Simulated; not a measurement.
**ZrGeSb: bonding charge in real space**

For ZrGeSb at its listed geometry, this session asks how the density differs from that of free atoms, which states sit where, how the density follows a moved atom and how compression changes the bonding charge.

Program: an electronic-structure code. Level of theory: DFT PBE, scalar-relativistic, plane waves, PAW. These are calculated values, not measurements.

## Step 1: The system as given

Symmetry: P4/nmm, No. 129, tetragonal system. The conventional cell has a = 3.822 Å, b = 3.822 Å, c = 8.715 Å, α = 90.00°, β = 90.00°, γ = 90.00°. Zr (site symmetry 4mm) has 4 Ge at 2.89 Å and 5 Sb at 2.96 to 3.16 Å as nearest neighbours. Around Ge (site symmetry -4m2) lie 4 Ge at 2.70 Å and 4 Zr at 2.89 Å. Sb (site symmetry 4mm) is surrounded by 5 Zr at 2.96 to 3.16 Å and 4 Sb at 3.33 Å.

Coordinates:

```cif
data_structure
_symmetry_space_group_name_H-M 'P4/nmm:1'
_symmetry_Int_Tables_number 129
_cell_length_a 3.8216
_cell_length_b 3.8216
_cell_length_c 8.7152
_cell_angle_alpha 90.000
_cell_angle_beta 90.000
_cell_angle_gamma 90.000
_cell_volume 127.28
loop_
_atom_site_label
_atom_site_type_symbol
_atom_site_symmetry_multiplicity
_atom_site_Wyckoff_symbol
_atom_site_fract_x
_atom_site_fract_y
_atom_site_fract_z
_atom_site_occupancy
Zr1 Zr 2 c 0.50000 0.00000 0.24941 1
Ge1 Ge 2 a 0.50000 0.50000 0.00000 1
Sb1 Sb 2 c 0.50000 0.00000 0.61167 1
```

The structure comes from the Materials Project (structure only).

## Step 2: Self-consistent density

input.yaml

```yaml
crystal:
  lattice:
    - [3.82162883, 0.0, 0.0]
    - [0.0, 3.82162883, 0.0]
    - [0.0, 0.0, 8.71515093]
  atoms:
    - { symbol: Zr, position: [0.5, 0.0, 0.24941071] }
    - { symbol: Zr, position: [0.0, 0.5, 0.75058929] }
    - { symbol: Ge, position: [0.5, 0.5, 0.0] }
    - { symbol: Ge, position: [0.0, 0.0, 0.0] }
    - { symbol: Sb, position: [0.5, 0.0, 0.61167466] }
    - { symbol: Sb, position: [0.0, 0.5, 0.38832534] }
basis:
  ecutwfc: 420
  fft_grid_basis: typed
kpoints:
  mp_grid: { grid: [10, 10, 4] }
hamiltonian:
  xc: pbe
  pseudopotentials: { kind: paw }
scf:
  occupations: { method: gaussian, width: 0.05 }
output:
  forces: true
  stress: true
  eigenvalues: true
  bader: true
  write_density: true
  volumetric_format: npy
  elf: true
```

Started as:

```
$ dft run input.yaml --threads 2 --pin off --max-ram 4096MiB --backend cpu --events-out ev --progress --plain --runs-dir out
```

## Step 4: Densities by energy window

The windows are set from the levels of the base run, in eV from its Fermi level.

input.yaml, as its differences from that of step 2:

```diff
@@ -22,9 +22,28 @@
   occupations: { method: gaussian, width: 0.05 }
+  n_extra_bands: 6
 output:
   forces: true
-  stress: true
+  stress: false
   eigenvalues: true
-  bader: true
-  write_density: true
+  bader: false
+  write_density: false
   volumetric_format: npy
-  elf: true
+  band_densities:
+    - { e_range: [-0.25, 0.25] }
+    - { e_range: [-1.2, 0.0] }
+    - { e_range: [0.0, 1.2] }
+    - { e_range: [-11.74, -7.81] }
+    - { e_range: [-7.81, -3.91] }
+    - { e_range: [-24.27, -23.86] }
+    - { e_range: [-26.79, -26.58] }
+  dos:
+    e_range: [-30, 8]
+    de: 0.02
+    method: { smearing: { sigma: 0.03, scheme: gaussian } }
+    projected: { site_lists: { Ge: [Ge], Sb: [Sb], Zr: [Zr] } }
+checkpoint:
+  read: start.run
+  write: ck
+  compress: false
+  write_wavefunctions: false
+  write_every: 100000
```

## Step 5: Moving Zr1 by 0.15 Å

The shift is (0.150, 0.000, 0.000) Å; all periodic copies of the atom move with it.

input.yaml, as its differences from that of step 2:

```diff
@@ -6,3 +6,3 @@
   atoms:
-    - { symbol: Zr, position: [0.5, 0.0, 0.24941071] }
+    - { symbol: Zr, position: [0.5392502796, 0.0, 0.24941071] }
     - { symbol: Zr, position: [0.0, 0.5, 0.75058929] }
@@ -29,2 +29 @@
   volumetric_format: npy
-  elf: true
```

## Step 6: The cell at 94 % of its volume

Fractional coordinates and the k mesh are kept.

input.yaml, as its differences from that of step 2:

```diff
@@ -2,5 +2,5 @@
   lattice:
-    - [3.82162883, 0.0, 0.0]
-    - [0.0, 3.82162883, 0.0]
-    - [0.0, 0.0, 8.71515093]
+    - [3.7436145145, 0.0, 0.0]
+    - [0.0, 3.7436145145, 0.0]
+    - [0.0, 0.0, 8.5372407864]
   atoms:
```

(Steps that only read results are left out.)

Before running it: what results should come out? Wanted: gap on the mesh; pressure; Bader charges; the states at the Fermi level; stiffness against the shift of Zr1; at 94 % volume.

**Answer**, as computed:

| quantity | value |
| --- | --- |
| gap on the mesh | none (metal) |
| pressure | 0.9 GPa |
| Bader charges | Zr +1.32, Ge -0.57, Sb -0.75 e |
| the states at the Fermi level | Zr 4d (55 %), Sb 5p (20 %) and Ge 4p (15 %) |
| stiffness against the shift of Zr1 | 9.6 eV/Å² |
| at 94 % volume | 8.2 GPa, gap none (metal), Bader Zr +1.29, Ge -0.56, Sb -0.73 e |

**Reading.** Ge–Ge (2.70 Å): Δρ is +0.03 e/Å³ at the midpoint. Ge–Zr (2.89 Å): Δρ is +0.04 e/Å³ at the midpoint. Ge–Ge goes from 2.70 to 2.65 Å with the volume, and the deformation density at its midpoint from +0.03 to +0.04 e/Å³. The runs treat Sb without spin-orbit coupling.

Timing: 4 timed runs behind this (inputs of 6 atoms) took 34 s to 1.8 min of wall time each, on 2 threads of Arm Neoverse N1. The hosts were shared with other jobs. The program was a development build.
